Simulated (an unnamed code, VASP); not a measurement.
# One calculation of RbCl, two programs

INCAR

```
PREC     = Accurate       # precision mode
ENCUT    = 520            # plane-wave cutoff, eV
EDIFF    = 1E-7           # SCF threshold, eV
ISMEAR   = -1             # smearing method
SIGMA    = 0.05           # smearing width, eV
LREAL    = False          # projectors in reciprocal space
LASPH    = True           # aspherical terms in the spheres
NELM     = 80             # most SCF steps
ALGO     = Normal         # electronic algorithm
ISIF     = 2              # what is computed and relaxed
LWAVE    = False          # write WAVECAR
LCHARG   = False          # write CHGCAR
GGA      = PE             # functional
NBANDS   = 15             # bands
```

KPOINTS

```
Automatic mesh
0
Gamma
  7 7 7
```

The input POSCAR:

```
RbCl
1.0
    3.8556220359      0.0000000000      0.0000000000
    0.0000000000      3.8556220359      0.0000000000
    0.0000000000      0.0000000000      3.8556220359
Rb Cl
1 1
Direct
    0.0000000000      0.0000000000      0.0000000000
    0.5000000000      0.5000000000      0.5000000000
```

Contents of input.yaml:

```yaml
crystal:
  lattice:
    - [3.8556220359, 0.0, 0.0]
    - [0.0, 3.8556220359, 0.0]
    - [0.0, 0.0, 3.8556220359]
  atoms:
    - { symbol: Rb, position: [0.0, 0.0, 0.0] }
    - { symbol: Cl, position: [0.5, 0.5, 0.5] }
hamiltonian:
  xc: pbe
  pseudopotentials: { kind: paw }
kpoints:
  mp_grid: { grid: [7, 7, 7] }
scf:
  occupations: { method: fermi_dirac, width: 0.05 }
output:
  forces: true
  stress: true
  eigenvalues: true
```

Change from the starting cell: volume scaled by 0.94.

Alike in both runs: task single point; functional PBE; k mesh 7 × 7 × 7; occupations fermi-dirac, width 0.05 eV; no spin polarisation.

```csv
,VASP,unnamed code
version,VASP 6.6.1,unnamed code
potentials or method,"VASP PAW PBE potentials, release 64 (Rb_sv, Cl)",unnamed-code PAW
plane-wave cutoff (eV),520,420
valence electrons in the cell,16,16
```

VASP gave:

| Property | Result |
| --- | --- |
| gap on the k mesh at the Fermi level (eV) | 5.29 |
| least direct gap on the mesh (eV) | 5.35 |
| pressure (GPa) | 2.5 |

**Question.** What did the unnamed code give for the same quantities?

**Answer.** gap on the k mesh at the Fermi level (eV): 5.29; least direct gap on the mesh (eV): 5.35; pressure (GPa): 2.4.

The functional is the same, so the differences come from potentials, cutoffs and numerics.

Caveats: an odd mesh through Γ misses points on the zone boundary, where band edges often lie (VASP); odd divisions of the mesh miss points on the zone boundary, where band edges often lie, so the gap on the mesh can be too wide (unnamed code).

How long it took:

- unnamed code: 1.3 s of wall time on 1 thread of an Intel Xeon at 2.3 GHz, started by `dft run input.yaml --threads 1 --pin off --max-ram 3584MiB --backend cpu --events-out ev --progress --plain --runs-dir out`.

Each time is that of a single run on a shared host, so it is rough. A time includes anything else that the run computed. The unnamed code was a development build.
